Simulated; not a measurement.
## SCF log, YbBrO

System: YbBrO, a measured crystal structure (space group P4/nmm); the cell holds 6 atoms. Source: COD entry 1542172; it may be a high-temperature, high-pressure or metastable form.

The calculation used a development build ahead of 0.2.0, DFT, PBE+U, PAW, plane waves, scalar-relativistic.

The input:

```yaml
crystal:
  lattice:
    - [3.7847, 0.0, 0.0]
    - [0.0, 3.7847, 0.0]
    - [0.0, 0.0, 8.309]
  atoms:
    - { symbol: Br, position: [0.0, 0.5, 0.67] }
    - { symbol: Br, position: [0.5, 0.0, 0.33] }
    - { symbol: Yb, position: [0.0, 0.5, 0.133], spin: 1.0 }
    - { symbol: Yb, position: [0.5, 0.0, 0.867], spin: 1.0 }
    - { symbol: O, position: [0.0, 0.0, 0.0] }
    - { symbol: O, position: [0.5, 0.5, 0.0] }
magnetization:
  spin_polarized: true
hamiltonian:
  xc: pbe
  pseudopotentials: { kind: paw }
  hubbard: { sites: [{ species: Yb, l: f, u_eff: 3.4 }] }
basis:
  ecutwfc: 420
kpoints:
  mp_grid: { grid: [6, 6, 3] }
scf:
  occupations: { method: fermi_dirac, width: 0.02 }
output:
  forces: true
  stress: true
```

Output (shortened):

```
Br: projections on atomic orbitals take those of the free atom [Ar 3d10] 4s2 4p5, of charge +0.00 (hamiltonian.pseudopotentials.projection_atoms); the dataset's partial waves leave at most 2.8e-6 of an orbital's norm unspanned inside its sphere
Yb: projections on atomic orbitals take those of the free atom [Kr 4d10] 4f14 5s2 5p6 5d0 6s2, of charge +0.00 (hamiltonian.pseudopotentials.projection_atoms); the dataset's partial waves leave at most 1.5e-4 of an orbital's norm unspanned inside its sphere
O: projections on atomic orbitals take those of the free atom [He] 2s2 2p4, of charge +0.00 (hamiltonian.pseudopotentials.projection_atoms); the dataset's partial waves leave at most 1.9e-8 of an orbital's norm unspanned inside its sphere
Pseudopotentials: kind: paw
Pseudopotential: Br, paw, valence charge 7, recommended cutoff 420 eV (normal), Br.paw
Pseudopotential: Yb, paw, valence charge 24, recommended cutoff 420 eV (normal), Yb.paw
Pseudopotential: O, paw, valence charge 6, recommended cutoff 420 eV (normal), O.paw
Functional definition: PBE
Crystal: 6 atoms, lattice volume = 119.018 Å³
Basis set: ecut = 420 eV, 2315 PW (Γ), exchange–correlation on 54×54×120 points (8 copies of the dense FFT grid, shifted against one another)
Bands: 48, of which v1, the nominal top of the filled ones, is band 37 counted from 1 (36 counted from 0)
Symmetry: 16 space group operations
Space group: P4/nmm (ITA 129), of the structure as read, at distance tolerance 4.9e-5 Å
Magnetic group: BNS 129.411 (UNI 1071), of the structure as read, at distance tolerance 4.9e-5 Å
k-points: 20 of 108
Non-local potential: Br, projectors of the file, l = 0: 2, l = 1: 2, l = 2: 2
Non-local potential: Yb, projectors of the file, l = 0: 3, l = 1: 2, l = 2: 2, l = 3: 3
Non-local potential: O, projectors of the file, l = 0: 2, l = 1: 2, l = 2: 1
Initial density: superposition of atomic densities (chi_scale 0.1, normalization cell, long waves kept (reshape's long-wave potential 0.80 eV rms))
Initial wavefunctions: pseudopotential atomic-orbital guess
Functional: x = pbe(κ = 0.804, μ = 0.2195149727645171), c = pbe(β = 0.06672455060314922)
SCF iter   1: F=—  HF=-34303.082419 eV  |F-HF|=—  |Δ(HF+E_count)|=         —  Δρ=6.38e-2 (↑6.38e-2 ↓6.27e-2)  dr2=2.09e1  dr2_m=8.24e-4  M=2.000 μB ∫|m|=2.000 μB  β_m=0.30  ethr=3.10e-3  ⟨swp⟩=5.2  Hψ=8223  notcnv=0  defer=19
preconditioner: auto → Resta (q_TF=auto, 2.521 Å⁻¹)  ε∞=5.0  [insulator: Δε(μ)=1.644 eV  Ē_g=14.262 eV  σ=0.020 eV  W_gap=1.00  n_scr=38 (ndim 8)  ℏωp=28.5 eV  f_vac=0.051  D(μ)=0.00/eV (n_scr^D=0)  ε∞_Penn≈5.0]
spin=Collinear: Resta preconditioning applied to the charge; magnetization (m = ρ↑ − ρ↓) channel mixes plain (no charge-response kernel on spin).
SCF iter   2: F=—  HF=-34300.127334 eV  |F-HF|=—  |Δ(HF+E_count)|=    2.96e0  Δρ=2.68e-2 (↑2.68e-2 ↓2.00e-2)  dr2=3.60e0  dr2_m=2.29e-2  M=1.970 μB ∫|m|=1.971 μB  β_m=0.35  ethr=3.10e-3  ⟨swp⟩=3.2  Hψ=4655  notcnv=0
preconditioner: auto → Kerker (q_TF=auto, 2.521 Å⁻¹)  [metal: Δε(μ)=0.025 eV  Ē_g=14.194 eV  σ=0.020 eV  W_gap=0.30  n_scr=38 (ndim 8)  ℏωp=28.5 eV  f_vac=0.057  D(μ)=3.19/eV (n_scr^D=16)]
spin=Collinear: Kerker preconditioning applied to the charge; magnetization (m = ρ↑ − ρ↓) channel mixes plain (no charge-response kernel on spin).
SCF iter   3: F=—  HF=-34299.667207 eV  |F-HF|=—  |Δ(HF+E_count)|=   4.60e-1  Δρ=2.01e-2 (↑1.72e-2 ↓2.01e-2)  dr2=1.95e0  dr2_m=4.11e-3  M=2.000 μB ∫|m|=2.001 μB  β_m=0.40  ethr=3.10e-3  ⟨swp⟩=2.4  Hψ=3474  notcnv=0  defer=1
SCF iter   4: F=—  HF=-34299.600211 eV  |F-HF|=—  |Δ(HF+E_count)|=   6.70e-2  Δρ=1.07e-2 (↑8.87e-3 ↓1.07e-2)  dr2=4.50e-1  dr2_m=5.33e-3  M=2.000 μB ∫|m|=2.001 μB  β_m=0.61  ethr=2.64e-3  ⟨swp⟩=3.5  Hψ=4148  notcnv=0
SCF iter   5: F=—  HF=-34299.507275 eV  |F-HF|=—  |Δ(HF+E_count)|=   9.29e-2  Δρ=2.40e-3 (↑2.40e-3 ↓2.34e-3)  dr2=3.84e-2  dr2_m=6.49e-5  M=2.000 μB ∫|m|=2.000 μB  β_m=0.81  ethr=6.08e-4  ⟨swp⟩=3.7  Hψ=4630  notcnv=0
SCF iter   6: F=—  HF=-34299.556431 eV  |F-HF|=—  |Δ(HF+E_count)|=   4.92e-2  Δρ=2.39e-3 (↑1.19e-3 ↓2.39e-3)  dr2=2.08e-2  dr2_m=9.01e-4  M=2.000 μB ∫|m|=2.000 μB  β_m=0.90  ethr=5.19e-5  ⟨swp⟩=3.5  Hψ=4255  notcnv=0
SCF iter   7: F=—  HF=-34299.562698 eV  |F-HF|=—  |Δ(HF+E_count)|=   6.27e-3  Δρ=1.09e-3 (↑1.09e-3 ↓8.77e-4)  dr2=7.07e-3  dr2_m=1.91e-5  M=2.000 μB ∫|m|=2.000 μB  β_m=0.95  ethr=2.81e-5  ⟨swp⟩=3.1  Hψ=3783  notcnv=0
SCF iter   8: F=—  HF=-34299.566824 eV  |F-HF|=—  |Δ(HF+E_count)|=   4.13e-3  Δρ=9.07e-4 (↑2.13e-4 ↓9.07e-4)  dr2=1.91e-3  dr2_m=2.62e-4  M=2.000 μB ∫|m|=2.000 μB  β_m=0.97  ethr=9.56e-6  ⟨swp⟩=2.0  Hψ=3640  notcnv=0
SCF iter   9: F=—  HF=-34299.567802 eV  |F-HF|=—  |Δ(HF+E_count)|=   9.78e-4  Δρ=2.14e-4 (↑1.15e-4 ↓2.14e-4)  dr2=2.81e-4  dr2_m=7.65e-6  M=2.000 μB ∫|m|=2.001 μB  β_m=0.99  ethr=2.58e-6  ⟨swp⟩=2.0  Hψ=3795  notcnv=0
SCF iter  10: F=—  HF=-34299.567938 eV  |F-HF|=—  |Δ(HF+E_count)|=   1.36e-4  Δρ=1.96e-4 (↑3.22e-5 ↓1.96e-4)  dr2=7.02e-5  dr2_m=1.02e-5  M=2.000 μB ∫|m|=2.001 μB  β_m=0.99  ethr=3.79e-7  ⟨swp⟩=2.0  Hψ=3480  notcnv=0
Initial density: handed on by an earlier stage of this run
SCF iter   1: F=—  HF=-34299.752121 eV  |F-HF|=—  |Δ(HF+E_count)|=         —  Δρ=1.50e-2 (↑3.62e-4 ↓1.50e-2)  dr2=6.23e-2  dr2_m=6.16e-2  M=2.000 μB ∫|m|=2.032 μB  ethr=1.35e-6  ⟨swp⟩=8.7  Hψ=12853  notcnv=0  defer=135
iteration 1: the SCF starts in the orbital order of the open f shells that the search before it chose, by its bands or by converging an SCF in each of two, with that order's moments; no other order was found more than 0.2 meV higher (one found slightly lower counts as degenerate)
preconditioner: auto → Resta (q_TF=auto, 2.521 Å⁻¹)  ε∞=4.8  [insulator: Δε(μ)=4.237 eV  Ē_g=14.528 eV  σ=0.020 eV  W_gap=0.99  n_scr=38 (ndim 8)  ℏωp=28.5 eV  f_vac=0.086  D(μ)=0.00/eV (n_scr^D=0)  ε∞_Penn≈4.8]
spin=Collinear: Resta preconditioning applied to the charge; magnetization (m = ρ↑ − ρ↓) channel mixes plain (no charge-response kernel on spin).
SCF iter   2: F=—  HF=-34299.848302 eV  |F-HF|=—  |Δ(HF+E_count)|=   9.62e-2  Δρ=1.04e-2 (↑5.75e-3 ↓1.04e-2)  dr2=3.03e-1  dr2_m=7.79e-3  M=2.000 μB ∫|m|=2.044 μB  β_m=0.30  ethr=1.35e-6  ⟨swp⟩=5.0  Hψ=8313  notcnv=0
SCF iter   3: F=—  HF=-34299.769089 eV  |F-HF|=—  |Δ(HF+E_count)|=   7.92e-2  Δρ=1.85e-3 (↑7.86e-4 ↓1.85e-3)  dr2=6.95e-3  dr2_m=1.09e-3  M=1.999 μB ∫|m|=2.035 μB  β_m=0.28  ethr=1.35e-6  ⟨swp⟩=4.9  Hψ=7328  notcnv=0  defer=126
SCF iter   4: F=—  HF=-34299.764939 eV  |F-HF|=—  |Δ(HF+E_count)|=   4.15e-3  Δρ=7.75e-4 (↑7.75e-4 ↓5.34e-4)  dr2=4.56e-3  dr2_m=4.37e-5  M=2.000 μB ∫|m|=2.037 μB  β_m=0.35  ethr=1.35e-6  ⟨swp⟩=3.0  Hψ=4407  notcnv=0  defer=134
SCF iter   5: F=—  HF=-34299.764032 eV  |F-HF|=—  |Δ(HF+E_count)|=   9.07e-4  Δρ=5.61e-4 (↑3.54e-4 ↓5.61e-4)  dr2=5.76e-4  dr2_m=1.45e-4  M=2.000 μB ∫|m|=2.037 μB  β_m=0.55  ethr=1.35e-6  ⟨swp⟩=2.0  Hψ=3541  notcnv=0  defer=134
SCF iter   6: F=—  HF=-34299.764038 eV  |F-HF|=—  |Δ(HF+E_count)|=   6.00e-6  Δρ=4.42e-4 (↑1.01e-4 ↓4.42e-4)  dr2=1.92e-4  dr2_m=6.16e-5  M=2.000 μB ∫|m|=2.037 μB  β_m=0.77  ethr=7.79e-7  ⟨swp⟩=2.0  Hψ=2995  notcnv=0  defer=134
SCF iter   7: F=—  HF=-34299.764049 eV  |F-HF|=—  |Δ(HF+E_count)|=   1.08e-5  Δρ=1.86e-4 (↑2.87e-5 ↓1.86e-4)  dr2=4.35e-5  dr2_m=8.92e-6  M=2.000 μB ∫|m|=2.038 μB  β_m=0.83  ethr=2.59e-7  ⟨swp⟩=2.0  Hψ=2795  notcnv=0  defer=134
SCF iter   8: F=—  HF=-34299.764042 eV  |F-HF|=—  |Δ(HF+E_count)|=   6.49e-6  Δρ=1.41e-5 (↑1.41e-5 ↓8.98e-6)  dr2=3.48e-7  dr2_m=3.53e-8  M=2.000 μB ∫|m|=2.038 μB  β_m=0.91  ethr=5.88e-8  ⟨swp⟩=2.0  Hψ=3046  notcnv=0  defer=134
SCF iter   9: F=-34299.764043 eV  HF=-34299.764043 eV  |F-HF|=3.72e-9  |Δ(HF+E_count)|=   1.27e-7  Δρ=4.82e-6 (↑4.53e-6 ↓4.82e-6)  dr2=7.07e-8  dr2_m=8.25e-10  M=2.000 μB ∫|m|=2.038 μB  ethr=1.35e-10  ⟨swp⟩=12.2  Hψ=11079  notcnv=0
SCF 1 converged in 9 iterations: F = -34299.764043 eV  dr2 = 7.07e-8
  greatest PAW one-centre occupation: 0.998 electrons in one spin orbital (limit 2), on the Yb atom at site 3 (counted from 0), in its partial waves of l = 0
some or all of what a close reads of its open shells is tried by no SCF: another filling or turn of an open shell is left untried under scf.lower_state_search: light, which is the default. [...]
SCF converged after 19 iterations (10 of them in the search for the orbital order of the open f shells)
Magnetization: 1.9999 μB (38.0000 up, 36.0000 down)
Absolute magnetization: 2.0367 μB (∫|ρ↑−ρ↓|, with the PAW one-centre terms)
Spin contamination: 0.0007 ħ² per cell (⟨S²⟩ above its minimum at these occupations)
Per-site moments (μB) at R_I (Å): [(0.0092, 1.2940), (0.0092, 1.2940), (0.9131, 0.9039), (0.9131, 0.9039), (0.0610, 0.9039), (0.0610, 0.9039)]
Free energy (F): -34299.764043 eV
Harris-Foulkes:  -34299.764043 eV  (|F-HF|=3.72e-9)
Internal energy: -34299.764001 eV  (E = F + TS)
E sigma→0 (E₀):  -34299.764022 eV
Entropy (-TS):   -0.000041 eV (-0.007 meV/atom)
Fermi energy:    8.183292 eV
--- Per-component energies (eV) ---
  E_band       = -151.734180
  E_kinetic    = 1364.462040
  E_local      = -18800.878653  (includes V_loc(G=0)·N_el)
  E_nonlocal   = 1238.831647
  E_hartree    = 8344.069303
  E_xc         = -1023.161744
  E_vxc        = -828.408612  (∫ρ·V_xc dr)
  E_hubbard    = 0.415099  (on-site DFT+U / exact-exchange correction)
  E_vhub       = -43.616436  (the Hubbard potential's part of the band-sum identity)
  E_paw        = -19461.139733  (= ΣΔE_a)
  E_vpaw       = 229.768223  (= ΣTr[D̂ρ^β])
  E_aug_tail   = 0.004981  (compensation charges beyond the density's cutoff)
  E_ewald      = -5962.366942
  E_smearing   = -0.000041  (= −TS)
  E_closure    = -0.000000  (closes the sum)
  Σ components = -34299.764043   (vs F -34299.764043, Δ=0.00e0)
--- Forces (eV/Å), atoms counted from 1 ---
  atom   1  Br     0.00000000     0.00000000    -0.05501277
  atom   2  Br     0.00000000     0.00000000     0.05501277
  atom   3  Yb     0.00000000     0.00000000     0.47517147
  atom   4  Yb     0.00000000     0.00000000    -0.47517147
  atom   5  O      0.00000000     0.00000000     0.00000000
  atom   6  O      0.00000000     0.00000000     0.00000000
  max |Σ_I F_I| component: 5.55e-17 eV/Å
--- Stress (GPa, compression-positive) ---
        2.017159       0.000000       0.000000
        0.000000       2.017159       0.000000
        0.000000       0.000000       3.436312
  P = ⅓ Tr σ = 2.4902 GPa (24.902 kbar)
--- Band table (eV; the first three rows and the last of 40) ---
k-point 0 ↑: bands = ["-43.7824", "-43.7522", "-16.1359", "-15.6516", "-15.6516", "-15.6007", "-15.4675", "-15.4675", "-8.6685", "-8.3205", "-5.3999", "-5.2236", "3.0740", "3.2041", "3.7729", "4.0401", "4.0401", "4.1837", "4.1837", "4.2012", "4.2444", "4.2444", "4.2634", "4.3067", "4.3789", "4.3789", "4.5016", "4.7553", "4.7553", "5.1940", "5.9305", "6.9149", "6.9149", "7.2206", "7.2206", "7.8978", "7.8978", "8.0686", "12.3727", "12.4194", "13.5300", "13.8170", "14.8171", "15.4627", "15.5847", "16.4519", "16.7826", [...]
k-point 1 ↑: bands = ["-43.7824", "-43.7522", "-16.1358", "-15.6516", "-15.6516", "-15.6009", "-15.4675", "-15.4675", "-8.6666", "-8.3205", "-5.4608", "-5.1612", "3.0739", "3.2042", "3.6810", "4.0403", "4.0403", "4.1832", "4.1832", "4.2013", "4.2438", "4.2438", "4.2633", "4.3262", "4.3791", "4.3791", "4.4170", "4.7569", "4.7569", "5.1933", "6.4948", "6.8160", "6.8160", "7.4412", "7.4412", "7.5179", "7.7711", "7.7711", "12.4978", "12.8378", "13.6372", "13.8195", "14.8692", "15.2797", "15.4562", "15.7399", "16.7102", [...]
k-point 2 ↑: bands = ["-43.7792", "-43.7531", "-16.1361", "-15.7734", "-15.6358", "-15.5733", "-15.5145", "-15.4762", "-8.5426", "-8.2449", "-5.3513", "-5.1775", "3.0599", "3.1513", "3.7798", "4.0472", "4.1583", "4.1772", "4.1988", "4.2030", "4.2273", "4.2491", "4.2501", "4.3180", "4.3791", "4.3804", "4.5099", "4.8473", "4.8986", "5.2221", "5.9324", "6.6607", "6.6905", "7.0112", "7.2575", "7.2652", "7.8691", "7.9336", "12.9425", "13.1651", "14.0298", "14.0516", "14.5909", "15.3426", "15.5376", "15.8701", "16.4792", [...]
k-point 19 ↓: bands = ["-43.3603", "-43.3603", "-15.9304", "-15.9304", "-15.4536", "-15.4536", "-15.3005", "-15.3005", "-7.6245", "-7.6245", "-4.9306", "-4.9306", "3.7197", "3.7197", "4.4010", "4.4010", "4.6101", "4.6101", "4.7546", "4.7546", "5.0416", "5.0416", "5.0937", "5.0937", "5.0973", "5.0973", "5.3923", "5.3923", "5.9294", "5.9294", "6.6430", "6.6430", "6.9856", "6.9856", "7.2645", "7.2645", "8.7007", "8.7007", "13.1046", "13.1046", "14.5112", "14.5112", "14.6073", "14.6073", "15.2057", "15.2057", "16.7951", [...]
```

Among 14 converged runs of this cell from various starts and settings, this end is among the lowest found: 2 states are too close in energy to tell apart.

Spin–orbit coupling is left out, so orbital moments of the f shell are missing. A static U favours moments and orbital order; the result depends on U and need not be the measured state.

The run took 30 s on 2 threads of x86-64 server CPU (shared host), peak memory 0.61 GiB.
